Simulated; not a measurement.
Below is the output of a Python script on the program through its Python package that makes a single point from a YAML input of Ba₂TaBiO₆, space group R-3. Write a script that gives it. Settings: PBEsol, PAW, cutoff 510 eV, 4×4×4 k-points, fixed occupations.

`input.yaml`
```yaml
crystal:
  lattice:
    - [3.075627, 1.775714, 4.956223]
    - [-3.075627, 1.775714, 4.956223]
    - [0.0, -3.551428, 4.956223]
  atoms:
    - { symbol: Ba, position: [0.748816, 0.748816, 0.748816] }
    - { symbol: Ba, position: [0.251184, 0.251184, 0.251184] }
    - { symbol: Ta, position: [0.5, 0.5, 0.5] }
    - { symbol: Bi, position: [0.0, 0.0, 0.0] }
    - { symbol: O, position: [0.72551, 0.218856, 0.322035] }
    - { symbol: O, position: [0.218856, 0.322035, 0.72551] }
    - { symbol: O, position: [0.322035, 0.72551, 0.218856] }
    - { symbol: O, position: [0.27449, 0.781144, 0.677965] }
    - { symbol: O, position: [0.677965, 0.27449, 0.781144] }
    - { symbol: O, position: [0.781144, 0.677965, 0.27449] }
kpoints:
  mp_grid: { kspacing: 0.4 }
hamiltonian:
  xc: pbesol
scf:
  occupations: { method: fixed }
basis:
  ecutwfc: 510
output:
  forces: true
```

```console
$ python ba2tabio6_yaml_run.py
converged          True
n_iterations       7
n_electrons        84.0
n_kpoints          14
n_pw               4261
n_symmetry_ops     6
free_energy_ev     -37149.50883686093
fermi_energy_ev    9.88000362680227
forces (eV/A)
  Ba   -0.0000    0.0000   -0.0368
  Ba    0.0000   -0.0000    0.0368
  Ta    0.0000    0.0000    0.0000
  Bi    0.0000    0.0000    0.0000
  O    -0.1030   -0.1062    0.1005
  O    -0.0404    0.1423    0.1005
  O     0.1435   -0.0361    0.1005
  O     0.1030    0.1062   -0.1005
  O    -0.1435    0.0361   -0.1005
  O     0.0404   -0.1423   -0.1005
```

One script that gives this output:

`ba2tabio6_yaml_run.py`
```python
"""Ba2TaBiO6 from YAML text."""

import json

import dft as az


def main() -> None:
    out = az.Session.from_deck("input.yaml").plan().execute()
    data = out.report

    for key in ("converged", "n_iterations", "n_electrons", "n_kpoints", "n_pw", "n_symmetry_ops", "free_energy_ev", "fermi_energy_ev"):
        print(f"{key:18s} {data[key]}")

    # forces in eV per angstrom
    print("forces (eV/A)")
    for site, force in zip(out.lattice.sites, data["forces_ev_ang"]):
        print(f"  {site.symbol:2s} {force[0]:9.4f} {force[1]:9.4f} {force[2]:9.4f}")

    keep = ["free_energy_ev", "energy_sigma0_ev", "fermi_energy_ev", "n_iterations", "converged", "magnetization_mub", "n_kpoints"]
    with open("ba2tabio6.json", "w") as handle:
        json.dump({key: data[key] for key in keep}, handle, indent=1)


if __name__ == "__main__":
    main()
```

Caveats:
- Total energies depend on the potentials; only differences at equal settings carry meaning. A total without «per atom» is that of the cell as typed.
- No spin polarisation was allowed.
- The zero of the levels is a convention of the potentials, so an absolute Fermi energy is no work function.
- Spin-orbit coupling, which matters for elements this heavy, is left out.
- This cell is a computed structure, which may not be the phase found in nature.
- It ran for 6.8 s on 1 thread of Arm Neoverse V2, on a shared host, peak memory 0.58 GiB.

(Lines on the test bed's own set-up are left out of the output.)
